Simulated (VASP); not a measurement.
Crystal: MnSe.

```
Mn Se
1.0
     0.00000    2.72400    2.72400
     5.44800    2.72400    2.72400
     5.44800    5.44800    0.00000
Mn Se
2 2
Direct
  0.00000 0.00000 0.00000
  0.00000 0.00000 0.50000
  0.50000 0.50000 0.00000
  0.50000 0.50000 0.50000
```

Base run:

```yaml
Program: VASP 6.6.1
Functional: PBEsol
Potentials_or_basis: VASP PAW PBE potentials, release 64 (Mn_pv, Se)
Cutoff: 520 eV
k_mesh: 7 × 7 × 6
Occupations: gaussian, width 0.05 eV
Spin: collinear spin, antiferromagnetic start
Starting_moments: "[4.0, -4.0, 0.0, 0.0] μB"
Hubbard_terms: Mn d U = 4 eV
```

Its results: band gap on the k mesh 0.76 eV; pressure 0.3 GPa; net moment 0.00 μB per cell; site moments Mn +4.56, -4.56; Se -0.02, +0.02 μB.

The run is repeated on the same cell with these changes: spin from collinear spin, antiferromagnetic start to collinear spin, ferromagnetic start; moments at the start from [4.0, -4.0, 0.0, 0.0] to [4.0, 4.0, 0.0, 0.0]. What comes out?

Band gap on the k mesh 0.28 eV; pressure 0.7 GPa; net moment 10.00 μB per cell; site moments Mn +4.59; Se +0.08 μB.

Caveats: the PAW data sets were made with another functional, which shifts forces and pressure a little; an odd mesh through Γ misses points on the zone boundary, where band edges often lie.

Timing: two timed runs behind this (PBEsol+U single point; inputs of 4 atoms) needed 12 min of wall time each, on one MPI rank of Intel Xeon Platinum 8488C (Sapphire Rapids). Launch command: `mpirun -np 1 vasp_std > vasp.out`. The hosts were shared with other jobs.
